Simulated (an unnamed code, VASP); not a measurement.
# CaO2: VASP beside the unnamed code

File INCAR:

```
SYSTEM = CaO2
ALGO = Normal
EDIFF = 1E-7
ENCUT = 520
GGA = PE
ISIF = 2
ISMEAR = -1
LASPH = .True.
LCHARG = .False.
LREAL = .False.
LWAVE = .False.
NBANDS = 18
NELM = 80
PREC = Accurate
SIGMA = 0.05
```

The input KPOINTS:

```
k-points
0
Gamma
  11 11 11
  0 0 0
```

POSCAR

```
CaO2
1.0
   -1.6291142882      1.6291142882      3.3350337645
    1.6291142882     -1.6291142882      3.3350337645
    1.6291142882      1.6291142882     -3.3350337645
Ca O
1 2
Direct
    0.5000000000      0.5000000000      0.0000000000
    0.1120490200      0.1120490200      0.0000000000
    0.8879509800      0.8879509800      0.0000000000
```

Contents of input.yaml:

```yaml
crystal:
  lattice:
    - [-1.6291142882, 1.6291142882, 3.3350337645]
    - [1.6291142882, -1.6291142882, 3.3350337645]
    - [1.6291142882, 1.6291142882, -3.3350337645]
  atoms:
    - { symbol: Ca, position: [0.5, 0.5, 0.0] }
    - { symbol: O, position: [0.11204902, 0.11204902, 0.0] }
    - { symbol: O, position: [0.88795098, 0.88795098, 0.0] }
hamiltonian:
  xc: pbe
  pseudopotentials: { kind: paw }
kpoints:
  mp_grid: { grid: [11, 11, 11] }
scf:
  occupations: { method: fermi_dirac, width: 0.05 }
output:
  forces: true
  stress: true
  eigenvalues: true
  write_density: true
  write_potential: true
  elf: true
  volumetric_format: npy
```

Change from the starting cell: volume scaled by 0.98.

Alike in both runs: task single point; functional PBE; k mesh 11 × 11 × 11; occupations fermi-dirac, width 0.05 eV; no spin polarisation.

|  | VASP | unnamed code |
| --- | --- | --- |
| version | VASP 6.6.1 | unnamed code |
| potentials or method | VASP PAW PBE potentials, release 64 (Ca_sv, O) | unnamed-code PAW |
| plane-wave cutoff (eV) | 520 | 420 |
| valence electrons in the cell | 22 | 22 |

```csv
,VASP,unnamed code,unnamed code less VASP
gap on the k mesh at the Fermi level (eV),3.00,3.03,+0.034
least direct gap on the mesh (eV),3.16,3.17,+0.008
pressure (GPa),5.9,5.0,-0.90
largest component of the traceless stress (GPa),1.01,0.64,-0.364
rms of the force components (eV/Å),0.154,0.060,-0.0941
```

Atom by atom the forces differ by 0.094 eV/Å (rms over components). The functional is the same, so the differences come from potentials, cutoffs and numerics.

Caveats: an odd mesh through Γ misses points on the zone boundary, where band edges often lie (VASP); odd divisions of the mesh miss points on the zone boundary, where band edges often lie, so the gap on the mesh can be too wide (unnamed code); the pressure holds a Pulay correction of +0.7 GPa for the finite cutoff (unnamed code).

Run times:

- unnamed code: 2.4 s of wall time on 2 threads of an Arm Neoverse V1, started by `dft run input.yaml --threads 2 --pin off --max-ram 5120MiB --backend cpu --events-out ev --progress --plain --runs-dir out`.

Each time is that of a single run on a shared host, so it is rough. A time includes anything else that the run computed. The unnamed code was a development build.
